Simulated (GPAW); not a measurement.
# BaPbO3 (Pm-3m) in GPAW: band structure with r2SCAN

Aim: the band structure of BaPbO3 with r2SCAN.

Program: GPAW 26.7.0. These are calculated values, not measurements. Logs are shortened: lines on timing, memory, paths and dates and some standing lists are left out, and cuts for length are marked. The log counts tension as positive stress, the text compression.

### Step 1. The structure

It takes space group Pm-3m (No. 221, cubic). Conventional cell: a = 4.362 Å, b = 4.362 Å, c = 4.362 Å, α = 90.00°, β = 90.00°, γ = 90.00°. Pb (site symmetry m-3m) has 6 O at 2.18 Å as nearest neighbours. Ba (site symmetry m-3m) has 12 O at 3.08 Å as nearest neighbours. Around O (site symmetry 4/mmm) lie 2 Pb at 2.18 Å.

The cell comes from a database or a generator and needn't be the stable form of this composition.

### Step 2. Band structure, r2SCAN

run.py reads:

```python
from ase import Atoms
from ase.dft.bandgap import bandgap
from ase.io import write
from ase.units import GPa
from gpaw import GPAW, PW

atoms = Atoms(['Pb', 'Ba', 'O', 'O', 'O'],
              cell=[[4.362221, 0.0, 0.0],
                    [0.0, 4.362221, 0.0],
                    [0.0, 0.0, 4.362221]],
              scaled_positions=[[0.0, 0.0, 0.0],
                                [0.5, 0.5, 0.5],
                                [0.5, 0.0, 0.0],
                                [0.0, 0.0, 0.5],
                                [0.0, 0.5, 0.0]],
              pbc=True)

calc = GPAW(mode=PW(800),
            xc='MGGA_X_R2SCAN+MGGA_C_R2SCAN',
            kpts={'size': (6, 6, 6), 'gamma': True},
            occupations={'name': 'fermi-dirac', 'width': 0.05},
            nbands=36,
            convergence={'density': 1e-05, 'energy': 1e-05},
            maxiter=150,
            txt='gpaw.txt')
atoms.calc = calc
energy = atoms.get_potential_energy()
forces = atoms.get_forces()
stress = atoms.get_stress()
calc.write('gs.gpw')
write('result.traj', atoms)
print(f'Energy: {energy:.6f} eV')
print('Forces (eV/A):')
print(forces.round(4))
print('Stress (GPa):', (stress / GPa).round(3))
print('Fermi level:', round(calc.get_fermi_level(), 4), 'eV')
print(f'Gap: {bandgap(calc)[0]:.4f} eV, direct: {bandgap(calc, direct=True)[0]:.4f} eV')

path = atoms.cell.bandpath('GXMGRX,MR', npoints=100, eps=1e-4)
bs_calc = calc.fixed_density(kpts=path, symmetry='off', nbands=55,
                             convergence={'bands': 'CBM+6.0', 'eigenstates': 1e-6}, txt='bands.txt')
bs = bs_calc.band_structure()
bs.write('bs.json')
print(f'Gap on the path: {bandgap(bs_calc)[0]:.4f} eV')
```

Potentials or basis: GPAW PAW data sets (gpaw-data 1.2.1), pw.

Launch:

```bash
> OMP_NUM_THREADS=1 python run.py
```

gpaw.txt:

```text
__  _  _
 | _ |_)|_||  |
 |__||  | ||/\| - 26.7.0

Input parameters:
  mode=PW(ecut=800.0),
  convergence={'density': 1e-05, 'energy': 1e-05},
  kpts=MonkhorstPack(size=(6, 6, 6), gamma=True),
  maxiter=150,
  nbands=36,
  occupations=Occupations(name='fermi-dirac', width=0.05),
  xc=XC(name='MGGA_X_R2SCAN+MGGA_C_R2SCAN')

Diagonalizing LCAO Hamiltonian
Converting LCAO to pw mode
    .----------.
   /|          |
  / |          |
 *  |          |
 |  |   Ba     |
 |  .----------.
 O O          /
 |/          /
 Pb----O----*

Atoms  # Å, Bohr magnetons
|   | symbol |        x |        y |        z |    initial magnetic moments |
|---|--------|----------|----------|----------|-----------------------------|
| 0 |     Pb | 0.000000 | 0.000000 | 0.000000 | ( 0.0000,  0.0000,  0.0000) |
| 1 |     Ba | 2.181110 | 2.181110 | 2.181110 | ( 0.0000,  0.0000,  0.0000) |
| 2 |      O | 2.181110 | 0.000000 | 0.000000 | ( 0.0000,  0.0000,  0.0000) |
| 3 |      O | 0.000000 | 0.000000 | 2.181110 | ( 0.0000,  0.0000,  0.0000) |
| 4 |      O | 0.000000 | 2.181110 | 0.000000 | ( 0.0000,  0.0000,  0.0000) |

Unit cell  # Å
| periodic |        x |        y |        z |  lengths |    angles |
|----------|----------|----------|----------|----------|-----------|
|      yes | 4.362221 | 0.000000 | 0.000000 | 4.362221 | 90.000000 |
|      yes | 0.000000 | 4.362221 | 0.000000 | 4.362221 | 90.000000 |
|      yes | 0.000000 | 0.000000 | 4.362221 | 4.362221 | 90.000000 |

Number of symmetries: 48
Symmetry operations  # r_c * U_cc + t_c -> r_c
|    | kind |            matrix            |
|----|------|------------------------------|
|  0 |  E   |  1, 0, 0,  0, 1, 0,  0, 0, 1 |
|  1 |  σ   |  1, 0, 0,  0, 1, 0,  0, 0,-1 |
|  2 |  σ   |  1, 0, 0,  0, 0, 1,  0, 1, 0 |
|  3 |  C4  |  1, 0, 0,  0, 0, 1,  0,-1, 0 |
|  4 |  C4  |  1, 0, 0,  0, 0,-1,  0, 1, 0 |
|  5 |  σ   |  1, 0, 0,  0, 0,-1,  0,-1, 0 |
|  6 |  σ   |  1, 0, 0,  0,-1, 0,  0, 0, 1 |
|  7 |  C2  |  1, 0, 0,  0,-1, 0,  0, 0,-1 |
|  8 |  σ   |  0, 1, 0,  1, 0, 0,  0, 0, 1 |
|  9 |  C2  |  0, 1, 0,  1, 0, 0,  0, 0,-1 |
| 10 |  C3  |  0, 1, 0,  0, 0, 1,  1, 0, 0 |
| 11 |  S6  |  0, 1, 0,  0, 0, 1, -1, 0, 0 |
| 12 |  S6  |  0, 1, 0,  0, 0,-1,  1, 0, 0 |
| 13 |  C3  |  0, 1, 0,  0, 0,-1, -1, 0, 0 |
| 14 |  C4  |  0, 1, 0, -1, 0, 0,  0, 0, 1 |
| 15 |  S4  |  0, 1, 0, -1, 0, 0,  0, 0,-1 |
| 16 |  C3  |  0, 0, 1,  1, 0, 0,  0, 1, 0 |
| 17 |  S6  |  0, 0, 1,  1, 0, 0,  0,-1, 0 |
| 18 |  σ   |  0, 0, 1,  0, 1, 0,  1, 0, 0 |
| 19 |  C4  |  0, 0, 1,  0, 1, 0, -1, 0, 0 |
| 20 |  C2  |  0, 0, 1,  0,-1, 0,  1, 0, 0 |
| 21 |  S4  |  0, 0, 1,  0,-1, 0, -1, 0, 0 |
| 22 |  S6  |  0, 0, 1, -1, 0, 0,  0, 1, 0 |
| 23 |  C3  |  0, 0, 1, -1, 0, 0,  0,-1, 0 |
| 24 |  S6  |  0, 0,-1,  1, 0, 0,  0, 1, 0 |
| 25 |  C3  |  0, 0,-1,  1, 0, 0,  0,-1, 0 |
| 26 |  C4  |  0, 0,-1,  0, 1, 0,  1, 0, 0 |
| 27 |  σ   |  0, 0,-1,  0, 1, 0, -1, 0, 0 |
| 28 |  S4  |  0, 0,-1,  0,-1, 0,  1, 0, 0 |
| 29 |  C2  |  0, 0,-1,  0,-1, 0, -1, 0, 0 |
| 30 |  C3  |  0, 0,-1, -1, 0, 0,  0, 1, 0 |
| 31 |  S6  |  0, 0,-1, -1, 0, 0,  0,-1, 0 |
| 32 |  C4  |  0,-1, 0,  1, 0, 0,  0, 0, 1 |
| 33 |  S4  |  0,-1, 0,  1, 0, 0,  0, 0,-1 |
| 34 |  S6  |  0,-1, 0,  0, 0, 1,  1, 0, 0 |
| 35 |  C3  |  0,-1, 0,  0, 0, 1, -1, 0, 0 |
| 36 |  C3  |  0,-1, 0,  0, 0,-1,  1, 0, 0 |
| 37 |  S6  |  0,-1, 0,  0, 0,-1, -1, 0, 0 |
| 38 |  σ   |  0,-1, 0, -1, 0, 0,  0, 0, 1 |
[... 99 lines left out ...]
    |   6s |  2.000 |      -3.229 |    1.164 |
    |   5p |  6.000 |     -18.744 |    1.164 |
    |    p |        |       0.000 |    1.164 |
    |    d |        |       0.000 |    1.164 |
    |    d |        |      27.211 |    1.164 |

    Using partial waves for Ba as LCAO basis

  O:
    name:    Oxygen
    Z:       8.0
    valence: 6
    core:    2
    charge:  0.0  # [|e|]
    compensation charges:
      type: gauss
      rc: 0.21  # [Å]
      lmax: 2
    cutoffs:
      filter: 1.17  # [Å]
      core: 0.83  # [Å]
    projectors
    | kind |    occ | energy [eV] | rcut [Å] |
    |------|--------|-------------|----------|
    |   2s |  2.000 |     -23.961 |    0.688 |
    |   2p |  4.000 |      -9.029 |    0.598 |
    |    s |        |       3.251 |    0.688 |
    |    p |        |      18.182 |    0.598 |
    |    d |        |       0.000 |    0.619 |

    Using partial waves for O as LCAO basis

Reference energy: -794674.862779  # eV

eigensolver:
  PPCG
  Converge bands: occupied
  niter=2

density mixing:
  MSR1-Mixer
  Pratt-step length: 0.05
  Maximum mixing coefficient: 0.75
  Old densities: 10
  SVD Regularization: 0.005
  Good broyden scale: 1.0
  Trust region scale: 1.0
  Backstep threshold: 4.0
  History deletion threshold: 6.0
  Fourier metric: weight=20.0, sigma=0.015

occupation numbers:
  Fermi-Dirac:
    width: 0.0500  # eV

poisson solver:
  ecut: 6400.0  # eV

xc functional:
  name: MGGA_X_R2SCAN+MGGA_C_R2SCAN with 2 nearest neighbor stencil

convergence criteria:
- Maximum integral of absolute [dens]ity change: 1e-05 electrons / valence electron
- Maximum [total energy] change in last 3 cyles: 1e-05 eV / valence electron
- Maximum integral of absolute [eigenst]ate change: 4e-08 eV^2 / valence electron
maximum number of iterations: 150

SCF iterations
|iter     | |      energy | eigst |  dens |
|---------|-|-------------|-------|-------|
|iter:   1| |  -83.301048 | +0.43 |       |
|iter:   2| |  -68.078460 | -1.02 | -0.92 |
|iter:   3| |  -66.300866 | -0.36 | -0.96 |
|iter:   4| |  -65.816448 | -1.45 | -1.32 |
|iter:   5| |  -65.831686 | -2.66 | -1.76 |
|iter:   6| |  -65.833523 | -3.85 | -2.42 |
|iter:   7| |  -65.833807 | -4.80 | -3.01 |
|iter:   8| |  -65.833814c| -6.23 | -3.80 |
|iter:   9| |  -65.833815c| -7.55c| -4.37 |
|iter:  10| |  -65.833815c| -8.15c| -5.10c|

Converged in 10 steps
Energy contributions relative to reference atoms: (reference = -794674.862779)

Energy contributions:
  Kinetic:          35.184400
  Coulomb:         -29.833342
  Zero:             -0.467067
  External:          0.000000
  Xc:              -70.716204
  Entropy:          -0.003203
  Spinorbit:         0.000000
  ----------------------------
  Free energy:     -65.835416
  Extrapolated:    -65.833815

dipole moment: (-42.192353, -42.192353, -42.192353)  # |e|*Ang

Fermi level: 5.980
Eigenvalues  # (at kpt = [0.000, 0.000, 0.000])
| band index |      eig [eV] | occ [0-2] |
|------------|---------------|-----------|
|          0 |       -20.323 |     2.000 |
|        ... |               |           |
|         14 |         1.893 |     2.000 |
|         15 |         4.142 |     2.000 |
|         16 |         4.970 |     2.000 |
|         17 |         4.970 |     2.000 |
|         18 |         4.970 |     2.000 |
|         19 |         5.278 |     2.000 |
[... 8 lines left out ...]
|         28 |        18.280 |     0.000 |
|         29 |        18.280 |     0.000 |
|        ... |               |           |
|         35 |        24.725 |     0.000 |

No gap
No difference between direct/indirect transitions

Forces  # eV/Ang
|        x |        y |        z |
|----------|----------|----------|
|  0.00000 | -0.00000 |  0.00000 |  # Pb   0
| -0.00000 | -0.00000 | -0.00000 |  # Ba   1
|  0.00000 | -0.00000 | -0.00000 |  # O    2
|  0.00000 |  0.00000 |  0.00000 |  # O    3
| -0.00000 |  0.00000 |  0.00000 |  # O    4

Stress tensor  # eV/Ang^3
|        x |        y |        z |
|----------|----------|----------|
| 0.033344 | 0.000000 | 0.000000 |
| 0.000000 | 0.033344 | 0.000000 |
| 0.000000 | 0.000000 | 0.033344 |

# Writing to gs.gpw (mode='')
```

stdout:

```text
Energy: -65.833815 eV
Forces (eV/A):
[[ 0. -0.  0.]
 [-0. -0. -0.]
 [ 0. -0. -0.]
 [ 0.  0.  0.]
 [-0.  0.  0.]]
Stress (GPa): [5.342 5.342 5.342 0.    0.    0.   ]
Fermi level: 5.9802 eV
Gap: 0.0000 eV, direct: 0.0000 eV
Gap on the path: 0.0000 eV
```

bands.txt:

```text
Diagonalizing LCAO Hamiltonian
Converting LCAO to pw mode
convergence criteria:
- Maximum integral of absolute [eigenst]ate change: 1e-06 eV^2 / valence electron
maximum number of iterations: 150

SCF iterations
|iter     | |      energy | eigst |  dens |
|---------|-|-------------|-------|-------|
[... 106 lines left out ...]
         [0.5       , 0.5       , 0.19230769],
         [0.5       , 0.5       , 0.23076923],
         [0.5       , 0.5       , 0.26923077],
         [0.5       , 0.5       , 0.30769231],
         [0.5       , 0.5       , 0.34615385],
         [0.5       , 0.5       , 0.38461538],
         [0.5       , 0.5       , 0.42307692],
         [0.5       , 0.5       , 0.46153846],
         [0.5       , 0.5       , 0.5       ]])),
  maxiter=150,
  nbands=55,
  occupations=Occupations(name='fermi-dirac', width=0.05),
  symmetry=Symmetry(point_group=False, time_reversal=False),
  xc=XC(name='MGGA_X_R2SCAN+MGGA_C_R2SCAN')
```

Wall time 15 min (1 thread of Arm Neoverse V1, shared host); peak memory 1 GiB.

Results:

```
Free energy             : -65.8354 eV
Pressure                : -5.3 GPa
Band gap along the path : none (metal or under the smearing width)
```

Levels at the corners of the path, in eV from the Fermi level:
| point | band 19 | band 20 | band 21 | band 22 | band 23 | band 24 |
| --- | --- | --- | --- | --- | --- | --- |
| Γ | -1.01 | -0.70 | -0.70 | -0.70 | 5.07 | 5.07 |
| X | -1.12 | -0.94 | -0.94 | 3.24 | 6.51 | 6.63 |
| M | -1.26 | -0.23 | -0.15 | 5.10 | 7.18 | 7.35 |
| Γ | -1.01 | -0.70 | -0.70 | -0.70 | 5.07 | 5.07 |
| R | -0.17 | -0.14 | -0.14 | 5.17 | 5.17 | 5.17 |
| X | -1.12 | -0.94 | -0.94 | 3.24 | 6.51 | 6.63 |
| M | -1.26 | -0.23 | -0.15 | 5.10 | 7.18 | 7.35 |
| R | -0.17 | -0.14 | -0.14 | 5.17 | 5.17 | 5.17 |

Caveat: the PAW data sets were made with another functional, which shifts forces and pressure a little; spin-orbit coupling is left out, which moves the levels of the heavy elements.

### Step 3. The reference run

An earlier run on the cell as given: functional PBEsol; potentials or basis PAW data sets generated in the run's folder for this functional; cutoff 800 eV; basis pw; k mesh 6 × 6 × 6; occupations fermi-dirac, width 0.05 eV; no spin polarisation.

* Pressure: -5.9 GPa
* Band gap on the k mesh: none (metal or under the smearing width)
